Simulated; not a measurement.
Polymorphs and borrowed structures of HfO₂

HfO₂ was placed in 9 structures, taken from a database of computed structures, borrowed from other compounds or built from prototypes, and relaxed with PBEsol and then r2SCAN+rVV10, symmetry kept. Energies are static, from a final single point; gaps are the least over its mesh and special points. Computed values for non-magnetic cells; some structures come from databases, others from prototypes and may be hypothetical.

| start | ends in | volume (Å³/atom) | energy, r2SCAN+rVV10 (meV/atom) | gap, r2SCAN+rVV10 (eV) | shaken (PBEsol) |
| --- | --- | --- | --- | --- | --- |
| ZrS2 type (No. 164) | P-3m1 | 13.69 | 268 | 4.93 | returns (6 atoms) |
| CaF2 type (No. 225) | Fm-3m | 10.71 | 16 | 4.28 | returns (6 atoms) |
| MgF2 type (No. 58) | P4_2/mnm | 12.48 | 0 | 4.53 | returns (6 atoms) |
| SiO2 type (No. 122) | Fd-3m | 29.93 | 444 | 4.97 | returns (6 atoms) |
| SiS2 type (No. 72) | I4/mcm | 12.86 | 591 | 2.46 | falls 558 meV |
| MoS2 type (No. 160) | R3m | 13.03 | 845 | 1.78 | falls 787 meV |
| database cell P4_2/mnm (6 atoms) | P4_2/mnm | 12.48 | 0 | 4.53 | returns (6 atoms) |
| SnS2 type (No. 186) | P6_3mc | 12.84 | 248 | 4.85 | returns (6 atoms) |
| fluorite | Fm-3m | 10.71 | 16 | 4.28 | returns (6 atoms) |

Energies count from the lowest cell; the last column tells what a randomly displaced small cell does when relaxed without symmetry, which tests only the distortions that fit it.

Of the symmetric cells the lowest is the one started from database cell P4_2/mnm (6 atoms), which ends in P4_2/mnm (No. 136), 16 meV an atom below the next (fluorite). With PBEsol alone and the shaken cells counted, the lowest of the cells computed is the shaken one from MoS2 type (No. 160) (P2_1/m), about 32 meV an atom below the lowest symmetric cell, that from database cell P4_2/mnm (6 atoms). Other structures, not tried here, could lie lower.

The start from MgF2 type (No. 58) relaxes into the same structure as database cell P4_2/mnm (6 atoms). The start from CaF2 type (No. 225) relaxes into the same structure as fluorite. The falls are PBEsol's, in meV an atom on the shaken cell's own mesh; a cell that falls isn't a minimum, and its place in the table may change once it distorts.

The cells in order of energy (the first three):
- database cell P4_2/mnm (6 atoms): P4_2/mnm, 12.48 Å³ an atom. Around Hf lie 6 O at 2.08–2.09 Å; around O lie 3 Hf at 2.08–2.09 Å.
- fluorite: Fm-3m, 10.71 Å³ an atom. Hf has 8 O at 2.19 Å; O has 4 Hf at 2.19 Å.
- SnS2 type (No. 186): P6_3mc, 12.84 Å³ an atom. Around Hf lie 6 O at 2.09–2.11 Å; around O lie 3 Hf at 2.11 Å; around O lie 3 Hf at 2.09 Å.

The lowest symmetric cell:
```xyz
6
Lattice="4.8253 0.0000 0.0000 0.0000 4.8253 0.0000 0.0000 0.0000 3.2166" Properties=species:S:1:pos:R:3 pbc="T T T"
Hf    0.0000    0.0000    0.0000
Hf    2.4127    2.4127    1.6083
O     0.9409    3.8845    1.6083
O     1.4718    1.4718    0.0000
O     3.3535    3.3535    0.0000
O     3.8845    0.9409    1.6083
```

Spin-orbit coupling is left out, which matters wherever the heavy atoms make up the band edges.

Wall-clock times with 3 to 6 atoms in the input: r2SCAN+rVV10 single point (9 runs), 3 to 41 s each; r2SCAN+rVV10 relaxation (9 runs), 7.1 s to 3.2 min each; PBEsol relaxation (18 runs), 3.5 s to 9.1 min each. They ran on 2 threads of various Arm Neoverse and Intel Xeon processors. Launch command: `dft run input.yaml --threads 2 --pin off --max-ram 2211MiB --backend cpu --events-out ev --progress --plain --runs-dir out`. The times give a sense of scale, and aren't a controlled comparison. The hosts were shared, so the times are rough. The program was a development build.
